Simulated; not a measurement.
# A series in volume ratio on LaSb2

Results calculated with an electronic-structure code, not measured. Plane-wave density functional theory, PAW datasets, Gaussian smearing 0.05 eV: equation of state, the given cell scaled in volume with shape and atoms relaxed at each volume.

The cell before it is scaled or strained (space group Cmce, No. 64):
```
CELL_PARAMETERS angstrom
3.18320 -3.12620 0.00000
3.18320 3.12620 0.00000
0.00000 0.00000 18.72160
ATOMIC_POSITIONS crystal
La 0.63440 0.36560 0.89070
La 0.36560 0.63440 0.10930
La 0.86560 0.13440 0.39070
La 0.13440 0.86560 0.60930
Sb 0.62970 0.37030 0.56270
Sb 0.37030 0.62970 0.43730
Sb 0.87030 0.12970 0.06270
Sb 0.12970 0.87030 0.93730
Sb 0.61960 0.88040 0.75000
Sb 0.88040 0.61960 0.25000
Sb 0.38040 0.11960 0.25000
Sb 0.11960 0.38040 0.75000
```

Settings of every row: paw set soft_2; functional PBE; spin treatment none; moment partition spheres; spin axis none; wave cutoff 420 eV; k mesh 6x6x2; symmetry use detected.

Atom hubbard u: 0 on all atoms.

Limits: the cell comes from a prototype or a list of computed structures and needn't be the stable phase.

```csv
row,volume ratio,V (Å³/atom),pressure (GPa),energy above given cell (meV per atom)
1,0.945,29.344,3.335,16.95
2,0.96,29.809,2.328,8.72
3,0.98,30.43,1.104,2.11
4,1,31.051,?,?
5,1.02,31.672,-0.986,1.94
6,1.04,32.293,-1.874,7.51
7,1.07,33.225,-3.031,21.85
8,1.1,34.157,-3.972,42.19
```

Question: what pressure should row 4 give?

Worked fit of pressure. Take u = (V_r/V)^(2/3) − 1 with V_r = 31.672 Å³ an atom, which is twice the finite (Eulerian) strain; such expansions in the strain, on which the Birch-Murnaghan equation of state is built, carry the rest volume and the bulk modulus. The shown rows have u = 0.05221, 0.04124, 0.02703, 0, -0.01286, -0.03141, -0.04911. Least squares give pressure = −0.9902 + 71.508 × u + 217.56 × u² GPa; a straight line predicts inner rows, each left out in turn, worse (root mean square 0.2 against 0.0068 GPa). The rows lie off it by -0.001, -0.001, 0.002, 0.004, 0.000, -0.009, 0.005 (root mean square 0.0043 GPa). The pressure vanishes at u = 0.0133, or V = 31.05 Å³ an atom, and there the bulk modulus with shape and atoms relaxed is B = −V dP/dV = (2/3)(1 + u) dP/du = 52.2 GPa. The withheld row has u = 0.01329, so the fit gives −0.9902 + 71.508 × (0.01329) + 217.56 × (0.01329)² = -0.001 GPa.

The calculation gave 0.011 GPa. The fit lies 0.012 GPa (110 % of the value, 0.16 % of the column's range) below it; its largest miss of a shown row is 0.009 GPa.

The other values of row 4: energy above given cell 0 meV per atom.

Wall-clock times with 12 atoms in the input, where recorded: PBE fixed-volume relaxation (7 runs), 33 to 50 s each; PBE single point, 46 s. They ran on 4 threads of Intel Xeon 6975P-C (Granite Rapids). Launch command: `dft run input.yaml --threads 4 --pin off --max-ram 8192MiB --backend cpu --events-out ev --progress --plain --runs-dir out`. Each time covers all that its run computed. The hosts were shared with other jobs. The program was a development build.
